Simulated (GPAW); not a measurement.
# GaSb (F-43m) in GPAW: further runs

Aim: see how the results for GaSb move with the level of theory and the settings. Levels: BLYP+D3(BJ), RPBE, PBE, LDA, PBEsol+D3(BJ). Tasks: equation of state, band structure.

Program: GPAW 26.7.0. These are calculated values, not measurements. Logs are shortened: lines on timing, memory, paths and dates and some standing lists are left out, and cuts for length are marked. The log counts tension as positive stress, the text compression.

**What was measured.**

A printed reference work, data compilation reports, for a bulk crystal of GaSb at 4.2 K: band gap 0.811 eV (direct).

How close the calculation comes is told below.

### 1 Starting point

Symmetry: F-43m, No. 216, cubic system. Conventional cell: a = 6.118 Å, b = 6.118 Å, c = 6.118 Å, α = 90.00°, β = 90.00°, γ = 90.00°. Sb (site symmetry -43m) has 4 Ga at 2.65 Å as nearest neighbours. Around Ga (site symmetry -43m) lie 4 Sb at 2.65 Å.

### 2 Equation of state, BLYP+D3(BJ)

Input file run.py:

```python
from ase.calculators.mixing import SumCalculator
from ase.eos import EquationOfState
from ase.io import Trajectory, read
from ase.units import GPa
from dftd3.ase import DFTD3
from gpaw import GPAW, PW, setup_paths

setup_paths.insert(0, '.')

atoms = read('GaSb.cif')

traj = Trajectory('eos.traj', 'w')
volumes, energies = [], []
for x in [0.94, 0.96, 0.98, 1.0, 1.02, 1.04, 1.06]:
    a = atoms.copy()
    a.set_cell(atoms.cell * x**(1 / 3), scale_atoms=True)
    calc = GPAW(mode=PW(600),
                xc='BLYP',
                kpts={'size': (6, 6, 6), 'gamma': True},
                occupations={'name': 'fermi-dirac', 'width': 0.05},
                nbands=18,
                convergence={'density': 1e-05, 'energy': 1e-05},
                eigensolver='davidson',
                maxiter=150,
                txt=f'eos-{x:.2f}.txt')
    a.calc = SumCalculator([calc, DFTD3(method='blyp', damping='d3bj')])
    energies.append(a.get_potential_energy())
    volumes.append(a.get_volume())
    p = -a.get_stress()[:3].mean() / GPa
    calc.write(f'eos-{x:.2f}.gpw')
    traj.write(a)
    print(f'{x:.2f} {volumes[-1]:10.4f} A^3 {energies[-1]:14.6f} eV {p:9.3f} GPa', flush=True)

v0, e0, B = EquationOfState(volumes, energies, eos='birchmurnaghan').fit()
print(f'V0 = {v0:.4f} A^3, E0 = {e0:.6f} eV, B0 = {B / GPa:.2f} GPa')
```

Input file GaSb.cif:

```cif
data_GaSb
_cell_length_a 4.32607929
_cell_length_b 4.32607929
_cell_length_c 4.32607929
_cell_angle_alpha 60.00000000
_cell_angle_beta 60.00000000
_cell_angle_gamma 60.00000000
_space_group_name_H-M_alt 'P1'
_space_group_name_Hall 'P 1'
_space_group_IT_number 1
loop_
_space_group_symop_operation_xyz
'x,y,z'
loop_
_atom_site_label
_atom_site_type_symbol
_atom_site_symmetry_multiplicity
_atom_site_Wyckoff_symbol
_atom_site_fract_x
_atom_site_fract_y
_atom_site_fract_z
_atom_site_occupancy
Sb1 Sb 1 a 0.7500000000 0.7500000000 0.7500000000 1
Ga1 Ga 1 a 0.0000000000 0.0000000000 0.0000000000 1
```

Potentials or basis: PAW data sets generated in the run's folder for this functional, pw.

Command:

```
$ gpaw-setup -f BLYP Ga Sb
$ OMP_NUM_THREADS=1 python run.py
```

The program printed:

```text
__  _  _
 | _ |_)|_||  |
 |__||  | ||/\| - 26.7.0

Input parameters:
  mode=PW(ecut=600.0),
  convergence={'density': 1e-05, 'energy': 1e-05},
  eigensolver=Davidson(niter=2),
  kpts=MonkhorstPack(size=(6, 6, 6), gamma=True),
  maxiter=150,
  nbands=18,
  occupations=Occupations(name='fermi-dirac', width=0.05),
  xc=XC(name='BLYP')

Diagonalizing LCAO Hamiltonian
Converting LCAO to pw mode

                          Sb

       Ga

Atoms  # Å, Bohr magnetons
|   | symbol |        x |        y |        z |    initial magnetic moments |
|---|--------|----------|----------|----------|-----------------------------|
| 0 |     Sb | 6.401417 | 3.695860 | 2.613368 | ( 0.0000,  0.0000,  0.0000) |
| 1 |     Ga | 0.000000 | 0.000000 | 0.000000 | ( 0.0000,  0.0000,  0.0000) |

Unit cell  # Å
| periodic |        x |        y |        z |  lengths |    angles |
|----------|----------|----------|----------|----------|-----------|
|      yes | 4.267612 | 0.000000 | 0.000000 | 4.267612 | 60.000000 |
|      yes | 2.133806 | 3.695860 | 0.000000 | 4.267612 | 60.000000 |
|      yes | 2.133806 | 1.231953 | 3.484490 | 4.267612 | 60.000000 |

Number of symmetries: 24
Symmetry operations  # r_c * U_cc + t_c -> r_c
|    | kind |            matrix            |
|----|------|------------------------------|
|  0 |  E   |  1, 0, 0,  0, 1, 0,  0, 0, 1 |
|  1 |  σ   |  1, 0, 0,  0, 0, 1,  0, 1, 0 |
|  2 |  σ   |  1, 0,-1,  0, 1,-1,  0, 0,-1 |
|  3 |  C3  |  1, 0,-1,  0, 0,-1,  0, 1,-1 |
|  4 |  C3  |  1,-1, 0,  0,-1, 1,  0,-1, 0 |
|  5 |  σ   |  1,-1, 0,  0,-1, 0,  0,-1, 1 |
|  6 |  σ   |  0, 1, 0,  1, 0, 0,  0, 0, 1 |
|  7 |  C3  |  0, 1, 0,  0, 0, 1,  1, 0, 0 |
|  8 |  C2  |  0, 1,-1,  1, 0,-1,  0, 0,-1 |
|  9 |  S4  |  0, 1,-1,  0, 0,-1,  1, 0,-1 |
| 10 |  C3  |  0, 0, 1,  1, 0, 0,  0, 1, 0 |
| 11 |  σ   |  0, 0, 1,  0, 1, 0,  1, 0, 0 |
| 12 |  S4  |  0, 0,-1,  1, 0,-1,  0, 1,-1 |
| 13 |  C3  |  0, 0,-1,  0, 1,-1,  1, 0,-1 |
| 14 |  S4  |  0,-1, 1,  1,-1, 0,  0,-1, 0 |
| 15 |  C2  |  0,-1, 1,  0,-1, 0,  1,-1, 0 |
| 16 |  C3  |  0,-1, 0,  1,-1, 0,  0,-1, 1 |
| 17 |  S4  |  0,-1, 0,  0,-1, 1,  1,-1, 0 |
| 18 |  S4  | -1, 1, 0, -1, 0, 1, -1, 0, 0 |
| 19 |  C3  | -1, 1, 0, -1, 0, 0, -1, 0, 1 |
| 20 |  C3  | -1, 0, 1, -1, 1, 0, -1, 0, 0 |
| 21 |  S4  | -1, 0, 1, -1, 0, 0, -1, 1, 0 |
| 22 |  σ   | -1, 0, 0, -1, 1, 0, -1, 0, 1 |
| 23 |  C2  | -1, 0, 0, -1, 0, 1, -1, 1, 0 |

BZ-sampling:
  Number of BZ points: 216
  Number of IBZ points: 16

  Monkhorst-Pack size: [6, 6, 6]
  Monkhorst-Pack shift: [0.08333333333333333, 0.08333333333333333, 0.08333333333333333]

K-points  # in reciprocal-cell coordinates
|     |                                coordinates |     weight |
|-----|--------------------------------------------|------------|
|   0 | (  0.00000000,   0.00000000,   0.00000000) | 0.00462963 |
|   1 | (  0.16666667,   0.16666667,   0.00000000) | 0.02777778 |
|   2 | (  0.16666667,   0.16666667,   0.16666667) | 0.03703704 |
|   3 | (  0.33333333,   0.16666667,   0.16666667) | 0.05555556 |
|   4 | (  0.33333333,   0.33333333,  -0.33333333) | 0.05555556 |
|   5 | (  0.33333333,   0.33333333,   0.00000000) | 0.02777778 |
|   6 | (  0.33333333,   0.33333333,   0.16666667) | 0.11111111 |
|   7 | (  0.33333333,   0.33333333,   0.33333333) | 0.03703704 |
|   8 | (  0.50000000,   0.33333333,  -0.33333333) | 0.11111111 |
|   9 | (  0.50000000,   0.33333333,  -0.16666667) | 0.05555556 |
| ... |                                            |            |
|  15 | (  0.50000000,   0.50000000,   0.50000000) | 0.01851852 |

Plane wave coefficients: 1853
Cutoff: 600.0 eV

Spin-components: 1 (collinear spins)
Bands:           18
Projectors:      11
Spin-degeneracy: 2
Datatype:        complex128

Parallelization:
  kpt:    1
  domain: 1
  band:   1

Density:
  Valence electrons: 18.0
  Components: 1
  Grid points: [25 25 25]
  Charge: 0.0  # |e|

Potential:
  Grid points: [25 25 25]

species:
  Sb:
    name:    Antimony
    Z:       51.0
    valence: 15
    core:    36
    charge:  0.0  # [|e|]
    compensation charges:
      type: gauss
      rc: 0.36  # [Å]
      lmax: 2
    cutoffs:
      filter: 2.23  # [Å]
      core: 2.23  # [Å]
    projectors
    | kind |    occ | energy [eV] | rcut [Å] |
    |------|--------|-------------|----------|
    |   5s |  2.000 |     -12.715 |    1.154 |
    |   5p |  3.000 |      -4.693 |    1.233 |
    |   4d | 10.000 |     -33.281 |    1.196 |
    |    s |        |      14.497 |    1.154 |
    |    p |        |      22.519 |    1.233 |
    |    d |        |      -6.070 |    1.196 |

    Using partial waves for Sb as LCAO basis

  Ga:
    name:    Gallium
    Z:       31.0
    valence: 3
    core:    28
    charge:  0.0  # [|e|]
    compensation charges:
      type: gauss
      rc: 0.37  # [Å]
      lmax: 2
    cutoffs:
      filter: 2.06  # [Å]
      core: 4.17  # [Å]
    projectors
    | kind |    occ | energy [eV] | rcut [Å] |
    |------|--------|-------------|----------|
    |   4s |  2.000 |      -8.903 |    1.164 |
    |   4p |  1.000 |      -2.515 |    1.164 |
    |    s |        |      18.309 |    1.164 |
    |    p |        |      24.697 |    1.164 |
    |    d |        |       0.000 |    1.164 |

    Using partial waves for Ga as LCAO basis

Reference energy: -229194.283975  # eV

eigensolver:
  Davidson
  Converge bands: occupied
  niter=2

density mixing:
  MSR1-Mixer
  Pratt-step length: 0.05
  Maximum mixing coefficient: 0.75
  Old densities: 10
  SVD Regularization: 0.005
  Good broyden scale: 1.0
  Trust region scale: 1.0
  Backstep threshold: 4.0
  History deletion threshold: 6.0
  Fourier metric: weight=20.0, sigma=0.015

occupation numbers:
  Fermi-Dirac:
    width: 0.0500  # eV

poisson solver:
  ecut: 4800.0  # eV

xc functional:
  name: BLYP with 2 nearest neighbor stencil

convergence criteria:
- Maximum integral of absolute [dens]ity change: 1e-05 electrons / valence electron
- Maximum [total energy] change in last 3 cyles: 1e-05 eV / valence electron
- Maximum integral of absolute [eigenst]ate change: 4e-08 eV^2 / valence electron
maximum number of iterations: 150

SCF iterations
|iter     | |      energy | eigst |  dens |
|---------|-|-------------|-------|-------|
|iter:   1| |   -6.210078 | +0.26 |       |
|iter:   2| |   -6.230265 | -0.62 | -1.27 |
|iter:   3| |   -6.190405 | -1.60 | -1.28 |
|iter:   4| |   -6.186043 | -2.70 | -1.96 |
|iter:   5| |   -6.186404 | -3.82 | -2.30 |
|iter:   6| |   -6.186526 | -4.49 | -2.73 |
|iter:   7| |   -6.186538c| -5.35 | -3.42 |
|iter:   8| |   -6.186539c| -6.13 | -4.29 |
|iter:   9| |   -6.186540c| -6.90 | -4.76 |
|iter:  10| |   -6.186540c| -7.84c| -5.52c|

Converged in 10 steps
Energy contributions relative to reference atoms: (reference = -229194.283975)

Energy contributions:
  Kinetic:          22.271369
  Coulomb:         -19.437861
  Zero:              0.281455
  External:          0.000000
  Xc:               -9.301192
  Entropy:          -0.000622
  Spinorbit:         0.000000
  ----------------------------
  Free energy:      -6.186851
  Extrapolated:     -6.186540

dipole moment: (-15.433713, -8.910658, -6.300787)  # |e|*Ang

Fermi level: 5.851
Eigenvalues  # (at kpt = [0.000, 0.000, 0.000])
| band index |      eig [eV] | occ [0-2] |
|------------|---------------|-----------|
|          0 |       -23.013 |     2.000 |
|          1 |       -23.013 |     2.000 |
|          2 |       -23.013 |     2.000 |
|          3 |       -22.989 |     2.000 |
|          4 |       -22.989 |     2.000 |
|          5 |        -6.035 |     2.000 |
[... 10 lines left out ...]
|         16 |        15.508 |     0.000 |
|         17 |        15.508 |     0.000 |

Gap: 0.189 eV
Transition (v -> c):
  (s=0, k=0, n=8, [0.00, 0.00, 0.00]) -> (s=0, k=0, n=9, [0.00, 0.00, 0.00])
No difference between direct/indirect transitions

Stress tensor  # eV/Ang^3
|         x |         y |         z |
|-----------|-----------|-----------|
| -0.049015 |  0.000000 |  0.000000 |
|  0.000000 | -0.049015 |  0.000000 |
|  0.000000 |  0.000000 | -0.049015 |

# Writing to eos-0.96.gpw (mode='')
```

Run time: 23 s. Hardware: 1 thread of AMD EPYC 9R45 (Zen 5), shared host; peak memory 0.24 GiB.

What came out:

| Property | Result |
| --- | --- |
| Equilibrium volume | 28.79 Å³/atom |
| Bulk modulus | 49 GPa |
| Pressure derivative of the bulk modulus | 4.1 (rough: it moves with the points fitted) |

Energy against volume, from the lowest point:
```
volume (Å³/atom)  energy (meV/atom)
          26.907              21.22
          27.480               9.80
          28.052               2.95
          28.625               0.00
          29.197               0.67
          29.770               4.66
          30.342              11.61
```

The run has no spin-orbit coupling, so splittings on Sb are missing. Zero-point motion and thermal expansion aren't in these numbers.

### 3 Equation of state, RPBE

Input file run.py:

```python
from ase import Atoms
from ase.eos import EquationOfState
from ase.io import Trajectory
from ase.units import GPa
from gpaw import GPAW, PW

atoms = Atoms(['Sb', 'Ga'],
              cell=[[0.0, 3.059, 3.059],
                    [3.059, 0.0, 3.059],
                    [3.059, 3.059, 0.0]],
              scaled_positions=[[0.75, 0.75, 0.75],
                                [0.0, 0.0, 0.0]],
              pbc=True)

traj = Trajectory('eos.traj', 'w')
volumes, energies = [], []
for x in [0.94, 0.96, 0.98, 1.0, 1.02, 1.04, 1.06]:
    a = atoms.copy()
    a.set_cell(atoms.cell * x**(1 / 3), scale_atoms=True)
    calc = GPAW(mode=PW(600),
                xc='RPBE',
                kpts={'size': (6, 6, 6), 'gamma': True},
                occupations={'name': 'fermi-dirac', 'width': 0.05},
                nbands=18,
                convergence={'density': 1e-05, 'energy': 1e-05},
                maxiter=150,
                txt=f'eos-{x:.2f}.txt')
    a.calc = calc
    energies.append(a.get_potential_energy(force_consistent=True))
    volumes.append(a.get_volume())
    p = -a.get_stress()[:3].mean() / GPa
    calc.write(f'eos-{x:.2f}.gpw')
    traj.write(a)
    print(f'{x:.2f} {volumes[-1]:10.4f} A^3 {energies[-1]:14.6f} eV {p:9.3f} GPa', flush=True)

v0, e0, B = EquationOfState(volumes, energies, eos='birchmurnaghan').fit()
print(f'V0 = {v0:.4f} A^3, E0 = {e0:.6f} eV, B0 = {B / GPa:.2f} GPa')
```

Potentials or basis: the program's PAW data sets (release 1.2.1) made for this functional, pw.

Command:

```
$ OMP_NUM_THREADS=1 python run.py
```

Run time: 24 s. Hardware: 1 thread of AMD EPYC 9R45 (Zen 5), shared host; peak memory 0.26 GiB.

It converged, with:

```yaml
Equilibrium_volume: "31.19 Å³/atom (rough: see the caveat)"
Bulk_modulus: 36 GPa (rough)
```

Energy against volume, from the lowest point:
```
volume (Å³/atom)  energy (meV/atom)
          26.907              90.36
          27.480              63.90
          28.052              42.76
          28.625              26.34
          29.197              14.03
          29.770               5.33
          30.342               0.00
```

Caveat: the minimum lies near or beyond the end of the volumes run. The run has no spin-orbit coupling, so splittings on Sb are missing.

(Continued in part 2 of 3.)
